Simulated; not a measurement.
A run of the program is set up as follows.

The input input.yaml:

```yaml
crystal:
  lattice:
    - [4.61507137, 0.0, 0.0]
    - [0.0, 2.9551944, 0.0]
    - [0.0, 0.0, 4.947513]
  atoms:
    - { symbol: Au, position: [0.75, 0.5, 0.67588952] }
    - { symbol: Au, position: [0.25, 0.5, 0.32411048] }
    - { symbol: Ti, position: [0.75, 0.0, 0.17980949] }
    - { symbol: Ti, position: [0.25, 0.0, 0.82019051] }
hamiltonian:
  xc: pbe
  pseudopotentials: { kind: paw }
kpoints:
  mp_grid: { grid: [6, 9, 6] }
scf:
  occupations: { method: gaussian, width: 0.024 }
output:
  forces: true
  stress: true
  eigenvalues: true
  write_density: true
  write_potential: true
  elf: true
  volumetric_format: npy
```

Potentials or basis: built-in PAW.

Launch:

```bash
$ dft run input.yaml --threads 2 --pin off --max-ram 5632MiB --backend cpu --events-out ev --progress --plain --runs-dir out
```

(1) Estimate the pressure.

(2) What does it give for the band gap on the k mesh?

(3) What does it give for the largest force?

Results:

(1) 0.6 GPa.

(2) none (metal or under the smearing width).

(3) 0.285 eV/Å.

The PBE single point behind this (4 atoms in its input) needed 3 s on 2 threads of Intel Xeon Platinum 8488C (Sapphire Rapids), with a peak memory of 0.51 GiB. The host was shared, and the program was a development build.
